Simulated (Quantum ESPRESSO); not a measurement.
Crystal: TePd.

```
Te Pd
1.0
     4.15210    0.00000    0.00000
    -2.07605    3.59582    0.00000
     0.00000    0.00000    5.67190
Te Pd
2 2
Direct
  0.66667 0.33333 0.75000
  0.33333 0.66667 0.25000
  0.00000 0.00000 0.50000
  0.00000 0.00000 0.00000
```

| Property | Result |
| --- | --- |
| Program | Quantum ESPRESSO 7.5 |
| Task | single point |
| Functional | PBE |
| Potentials or basis | SSSP 1.3 efficiency PBE |
| Cutoff | 816 eV |
| Density cutoff | 5987 eV |
| k mesh | 7 × 7 × 5 |
| Occupations | fermi-dirac, width 0.05 eV |
| Spin | no spin polarisation |

On this cell: pressure 5.5 GPa; largest force under 0.003 eV/Å; band gap on the k mesh none (metal or under the smearing width).

The same run follows on a disturbed copy (atoms moved at random, drawn with an rms of 0.05 Å):

```
CELL_PARAMETERS angstrom
4.15210 0.00000 0.00000
-2.07605 3.59582 0.00000
0.00000 0.00000 5.67190
ATOMIC_POSITIONS crystal
Te 0.66944 0.33727 0.74893
Te 0.33547 0.66746 0.24351
Pd 0.01528 0.01172 0.50876
Pd 0.98641 0.00465 0.00052
```

Problem. What changes?

Solution. The energy (extrapolated to zero smearing) moves by +7.6 meV/atom; pressure 5.8 GPa; largest force 0.496 eV/Å; band gap on the k mesh none (metal or under the smearing width).

Forces in eV/Å, atoms in the order of the input:
```
Te  -0.046  0.093  0.046
Te  -0.147  0.093  0.281
Pd  -0.080 -0.129 -0.472
Pd   0.273 -0.057  0.145
```

Stress tensor (GPa, compression positive):
```
 6.11  0.22  0.02
 0.22  5.98 -0.02
 0.02 -0.02  5.23
```

Run times: of two timed runs behind this (PBE single point; inputs of 4 atoms), the shorter took 64 s of wall time and the longer 5.2 min, on one thread of Arm Neoverse V2. Launch command of the longer: `OMP_NUM_THREADS=1 pw.x -in pw.in > pw.out`. The hosts were shared with other jobs.
